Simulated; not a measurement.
# Ti2Sn: strain energy, fitted

Ti2Sn, P6_3/mmc, a = 4.693 Å, c = 5.565 Å. The structure is a COD entry; whether it is the stable form wasn't checked. The program: PBEsol, PAW, 420 eV, Γ-centred 12×12×6 mesh on 6 atoms, Gaussian smearing 0.10 eV; no spin polarisation. Series: biaxial strain in the a-b plane, c and atoms relaxed; x is the strain in per cent. y is the free energy over the unstrained cell, V0 = 17.693 Å³/atom.

```tsv
x (%)	y (meV/atom)
-3.0	34.72
-2.0	15.00
-1.0	3.64
0.0	0.00
1.0	?
2.0	13.35
3.0	29.15
```

Q: Fit y = c2 x² + c3 x³ to the other rows, turn c2 into a modulus, and predict the missing energy.

A: Least squares on the rows shown. y = 3.5475 x² − 0.10314 x³. In eV per unit strain² c2 is 35.48; M is the biaxial modulus (E = M V0 ε²): 35.48 × 160.2 / (17.693) = 321 GPa. At x = 1.0 the fit asked for gives 3.44 meV/atom. The run gave 3.44 meV/atom, the same to the digits shown.

Timing: 7 of the runs behind this (inputs of 6 atoms) needed 19 s to 2 min of wall time each (median 95 s), on one thread of Arm Neoverse V1 or Intel Xeon Platinum 8488C (Sapphire Rapids). The hosts were shared, and the program was a development build.
